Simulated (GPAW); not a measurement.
# HgI2 (Cmc2_1) in GPAW: single point with PBEsol

Aim: the single point of HgI2 with PBEsol.

All numbers are computed with GPAW 26.7.0; they aren't measurements. Logs are shortened: lines on timing, memory, paths and dates and some standing lists are left out, and cuts for length are marked. The log counts tension as positive stress, the text compression.

**1. The undisturbed crystal**

Symmetry: Cmc2_1, No. 36, orthorhombic system. The conventional cell has a = 4.734 Å, b = 7.408 Å, c = 13.943 Å, α = 90.00°, β = 90.00°, γ = 90.00°. Hg (site symmetry m) is surrounded by 2 I at 2.63 Å. Around I (site symmetry m) lie 1 Hg at 2.63 Å. Around I (site symmetry m) lie 1 Hg at 2.63 Å.

**2. Single point, PBEsol (atoms moved at random, drawn with an rms of 0.05 Å)**

File run.py:

```python
from ase import Atoms
from ase.dft.bandgap import bandgap
from ase.io import write
from ase.units import GPa
from ase.parallel import parprint
from gpaw import GPAW, PW, setup_paths

setup_paths.insert(0, '.')

atoms = Atoms(['Hg', 'Hg', 'I', 'I', 'I', 'I'],
              cell=[[2.3668, -3.70415, 0.0],
                    [2.3668, 3.70415, 0.0],
                    [0.0, 0.0, 13.943]],
              scaled_positions=[[0.330695, 0.651344, 0.500831],
                                [0.667464, 0.337522, 0.00416],
                                [0.594258, 0.417392, 0.371299],
                                [0.412764, 0.600354, 0.871831],
                                [0.074888, 0.912936, 0.6368],
                                [0.911047, 0.096307, 0.138235]],
              pbc=True)

calc = GPAW(mode=PW(600),
            xc='PBEsol',
            kpts={'size': (7, 7, 2), 'gamma': True},
            occupations={'name': 'fermi-dirac', 'width': 0.05},
            nbands=43,
            convergence={'density': 1e-05, 'energy': 1e-05},
            maxiter=150,
            txt='gpaw.txt')
atoms.calc = calc
energy = atoms.get_potential_energy()
forces = atoms.get_forces()
stress = atoms.get_stress()
calc.write('gs.gpw')
write('result.traj', atoms)
parprint(f'Energy: {energy:.6f} eV')
parprint('Forces (eV/A):')
parprint(forces.round(4))
parprint('Stress (GPa):', (stress / GPa).round(3))
parprint('Fermi level:', round(calc.get_fermi_level(), 4), 'eV')
parprint(f'Gap: {bandgap(calc)[0]:.4f} eV, direct: {bandgap(calc, direct=True)[0]:.4f} eV')
```

Potentials or basis: PAW data sets generated in the run's folder for this functional, pw.

Command:

```
> gpaw-setup -f PBEsol Hg I
> OMP_NUM_THREADS=1 mpirun -n 4 gpaw python run.py
```

gpaw.txt:

```text
__  _  _
 | _ |_)|_||  |
 |__||  | ||/\| - 26.7.0

Input parameters:
  mode=PW(ecut=600.0),
  convergence={'density': 1e-05, 'energy': 1e-05},
  kpts=MonkhorstPack(size=(7, 7, 2), gamma=True),
  maxiter=150,
  nbands=43,
  occupations=Occupations(name='fermi-dirac', width=0.05),
  xc=XC(name='PBEsol')

Diagonalizing LCAO Hamiltonian
Converting LCAO to pw mode

         I

           I

          Hg

         I

       I
        Hg

Atoms  # Å, Bohr magnetons
|   | symbol |        x |         y |         z |    initial magnetic moments |
|---|--------|----------|-----------|-----------|-----------------------------|
| 0 |     Hg | 2.324290 |  1.187732 |  6.983087 | ( 0.0000,  0.0000,  0.0000) |
| 1 |     Hg | 2.378601 | -1.222155 |  0.058003 | ( 0.0000,  0.0000,  0.0000) |
| 2 |      I | 2.394373 | -0.655138 |  5.177022 | ( 0.0000,  0.0000,  0.0000) |
| 3 |      I | 2.397848 |  0.694861 | 12.155940 | ( 0.0000,  0.0000,  0.0000) |
| 4 |      I | 2.337982 |  3.104255 |  8.878902 | ( 0.0000,  0.0000,  0.0000) |
| 5 |      I | 2.384205 | -3.017919 |  1.927411 | ( 0.0000,  0.0000,  0.0000) |

Unit cell  # Å
| periodic |        x |         y |         z |   lengths |     angles |
|----------|----------|-----------|-----------|-----------|------------|
|      yes | 2.366800 | -3.704150 |  0.000000 |  4.395733 |  90.000000 |
|      yes | 2.366800 |  3.704150 |  0.000000 |  4.395733 |  90.000000 |
|      yes | 0.000000 |  0.000000 | 13.943000 | 13.943000 | 114.846180 |

Number of symmetries: 1
Symmetry operations  # r_c * U_cc + t_c -> r_c
|   | kind |            matrix            |
|---|------|------------------------------|
| 0 |  E   |  1, 0, 0,  0, 1, 0,  0, 0, 1 |

BZ-sampling:
  Number of BZ points: 98
  Number of IBZ points: 50

  Monkhorst-Pack size: [7, 7, 2]
  Monkhorst-Pack shift: [0.0, 0.0, 0.25]

K-points  # in reciprocal-cell coordinates
|     |                                coordinates |     weight |
|-----|--------------------------------------------|------------|
|   0 | (  0.00000000,   0.00000000,   0.00000000) | 0.01020408 |
|   1 | (  0.00000000,   0.00000000,   0.50000000) | 0.01020408 |
|   2 | (  0.00000000,   0.14285714,   0.00000000) | 0.02040816 |
|   3 | (  0.00000000,   0.14285714,   0.50000000) | 0.02040816 |
|   4 | (  0.00000000,   0.28571429,   0.00000000) | 0.02040816 |
|   5 | (  0.00000000,   0.28571429,   0.50000000) | 0.02040816 |
|   6 | (  0.00000000,   0.42857143,   0.00000000) | 0.02040816 |
|   7 | (  0.00000000,   0.42857143,   0.50000000) | 0.02040816 |
|   8 | (  0.14285714,  -0.42857143,   0.00000000) | 0.02040816 |
|   9 | (  0.14285714,  -0.42857143,   0.50000000) | 0.02040816 |
| ... |                                            |            |
|  49 | (  0.42857143,   0.42857143,   0.50000000) | 0.02040816 |

Plane wave coefficients: 8190
Cutoff: 600.0 eV

Spin-components: 1 (collinear spins)
Bands:           43
Projectors:      32
Spin-degeneracy: 2
Datatype:        complex128

Parallelization:
  kpt:    4
  domain: 1
  band:   1

Density:
  Valence electrons: 64.0
  Components: 1
  Grid points: [25 25 80]
  Charge: 0.0  # |e|

Potential:
  Grid points: [25 25 80]

species:
  Hg:
    name:    Mercury
    Z:       80.0
    valence: 18
    core:    62
    charge:  0.0  # [|e|]
    compensation charges:
      type: gauss
      rc: 0.41  # [Å]
      lmax: 2
    cutoffs:
      filter: 2.17  # [Å]
      core: 2.06  # [Å]
    projectors
    | kind |    occ | energy [eV] | rcut [Å] |
    |------|--------|-------------|----------|
    |   6s |  2.000 |      -6.832 |    1.307 |
    |   5p |  6.000 |     -66.590 |    1.291 |
    |   6p |  0.000 |      -1.002 |    1.291 |
    |   5d | 10.000 |      -9.910 |    1.302 |
    |    s |        |      20.379 |    1.307 |
    |    d |        |      17.301 |    1.302 |

    Using partial waves for Hg as LCAO basis

  I:
    name:    Iodine
    Z:       53.0
    valence: 7
    core:    46
    charge:  0.0  # [|e|]
    compensation charges:
      type: gauss
      rc: 0.37  # [Å]
      lmax: 2
    cutoffs:
      filter: 2.06  # [Å]
      core: 2.90  # [Å]
    projectors
    | kind |    occ | energy [eV] | rcut [Å] |
    |------|--------|-------------|----------|
    |   5s |  2.000 |     -17.423 |    1.164 |
    |   5p |  5.000 |      -7.100 |    1.164 |
    |    s |        |       9.788 |    1.164 |
    |    p |        |      20.112 |    1.164 |
    |    d |        |       0.000 |    1.164 |

    Using partial waves for I as LCAO basis

Reference energy: -1839860.578249  # eV

eigensolver:
  PPCG
  Converge bands: occupied
  niter=2

density mixing:
  MSR1-Mixer
  Pratt-step length: 0.05
  Maximum mixing coefficient: 0.75
  Old densities: 10
  SVD Regularization: 0.005
  Good broyden scale: 1.0
  Trust region scale: 1.0
  Backstep threshold: 4.0
  History deletion threshold: 6.0
  Fourier metric: weight=20.0, sigma=0.015

occupation numbers:
  Fermi-Dirac:
    width: 0.0500  # eV

poisson solver:
  ecut: 4800.0  # eV

xc functional:
  name: PBEsol with 2 nearest neighbor stencil

convergence criteria:
- Maximum integral of absolute [dens]ity change: 1e-05 electrons / valence electron
- Maximum [total energy] change in last 3 cyles: 1e-05 eV / valence electron
- Maximum integral of absolute [eigenst]ate change: 4e-08 eV^2 / valence electron
maximum number of iterations: 150

SCF iterations
|iter     | |      energy | eigst |  dens |
|---------|-|-------------|-------|-------|
|iter:   1| |  -11.779570 | -0.12 |       |
|iter:   2| |  -11.592101 | -1.88 | -1.35 |
|iter:   3| |  -11.119967 | -1.88 | -1.39 |
|iter:   4| |  -11.081837 | -2.31 | -1.67 |
|iter:   5| |  -11.100350 | -3.12 | -2.24 |
|iter:   6| |  -11.086236 | -3.40 | -2.34 |
|iter:   7| |  -11.087178 | -4.29 | -2.92 |
|iter:   8| |  -11.087413 | -4.81 | -3.47 |
|iter:   9| |  -11.087445c| -5.51 | -4.01 |
|iter:  10| |  -11.087448c| -6.22 | -4.37 |
|iter:  11| |  -11.087449c| -6.67 | -4.63 |
|iter:  12| |  -11.087449c| -7.40c| -5.30c|

Converged in 12 steps
Energy contributions relative to reference atoms: (reference = -1839860.578249)

Energy contributions:
  Kinetic:          56.501377
  Coulomb:         -47.437632
  Zero:             -4.461512
  External:          0.000000
  Xc:              -15.689682
  Entropy:          -0.000000
  Spinorbit:         0.000000
  ----------------------------
  Free energy:     -11.087449
  Extrapolated:    -11.087449

dipole moment: (-0.247217, 1.770633, -45.081561)  # |e|*Ang

Fermi level: 2.872
Eigenvalues  # (at kpt = [0.000, 0.000, 0.000])
| band index |      eig [eV] | occ [0-2] |
|------------|---------------|-----------|
|          0 |       -60.832 |     2.000 |
|        ... |               |           |
|         24 |         1.243 |     2.000 |
|         25 |         1.398 |     2.000 |
|         26 |         1.484 |     2.000 |
|         27 |         1.589 |     2.000 |
|         28 |         1.598 |     2.000 |
|         29 |         1.681 |     2.000 |
|         30 |         1.695 |     2.000 |
|         31 |         1.744 |     2.000 |
|         32 |         3.946 |     0.000 |
|         33 |         5.081 |     0.000 |
|         34 |         5.883 |     0.000 |
|         35 |         6.028 |     0.000 |
|         36 |         7.108 |     0.000 |
|         37 |         7.161 |     0.000 |
|         38 |         8.824 |     0.000 |
|         39 |         9.235 |     0.000 |
|        ... |               |           |
|         42 |        10.303 |     0.000 |

Gap: 2.072 eV
Transition (v -> c):
  (s=0, k=1, n=31, [0.00, 0.00, 0.50]) -> (s=0, k=36, n=32, [0.43, -0.43, 0.00])
Direct/indirect transitions are different
Direct gap: 2.202 eV
Transition at: (s=0, k=0, n=31, [0.00, 0.00, 0.00])

Forces  # eV/Ang
|        x |        y |        z |
|----------|----------|----------|
| -0.01241 |  0.64546 |  0.73090 |  # Hg   0
|  0.00125 |  0.38857 | -0.43201 |  # Hg   1
| -0.00100 | -0.51442 | -0.44269 |  # I    2
| -0.00827 |  0.02665 |  0.10088 |  # I    3
|  0.01455 | -0.17354 | -0.28467 |  # I    4
|  0.00588 | -0.37294 |  0.32747 |  # I    5

Stress tensor  # eV/Ang^3
|         x |         y |         z |
|-----------|-----------|-----------|
|  0.001857 |  0.000201 | -0.000082 |
|  0.000201 | -0.003098 |  0.000443 |
| -0.000082 |  0.000443 | -0.001288 |

# Writing to gs.gpw (mode='')
```

stdout:

```text
Energy: -11.087449 eV
Forces (eV/A):
[[-0.0124  0.6455  0.7309]
 [ 0.0012  0.3886 -0.432 ]
 [-0.001  -0.5144 -0.4427]
 [-0.0083  0.0267  0.1009]
 [ 0.0145 -0.1735 -0.2847]
 [ 0.0059 -0.3729  0.3275]]
Stress (GPa): [ 0.298 -0.496 -0.206  0.071 -0.013  0.032]
Fermi level: 2.8725 eV
Gap: 2.0723 eV, direct: 2.2020 eV
```

It took 98 s on 4 MPI ranks of Intel Xeon Platinum 8375C at 2.90GHz (Ice Lake), shared host; peak memory 0.34 GiB.

Results:

| Property | Result |
| --- | --- |
| Free energy | -11.0874 eV |
| Pressure | 0.1 GPa |
| Largest force | 0.975 eV/Å |
| Band gap on the k mesh | 2.07 eV, indirect (least direct gap 2.20 eV) |

Forces in eV/Å, atoms in the order of the input:
```
Hg  -0.012  0.645  0.731
Hg   0.001  0.389 -0.432
I   -0.001 -0.514 -0.443
I   -0.008  0.027  0.101
I    0.015 -0.174 -0.285
I    0.006 -0.373  0.327
```

Caveat: spin-orbit coupling is left out, which moves the levels of the heavy elements; an odd mesh through Γ misses points on the zone boundary, where band edges often lie.
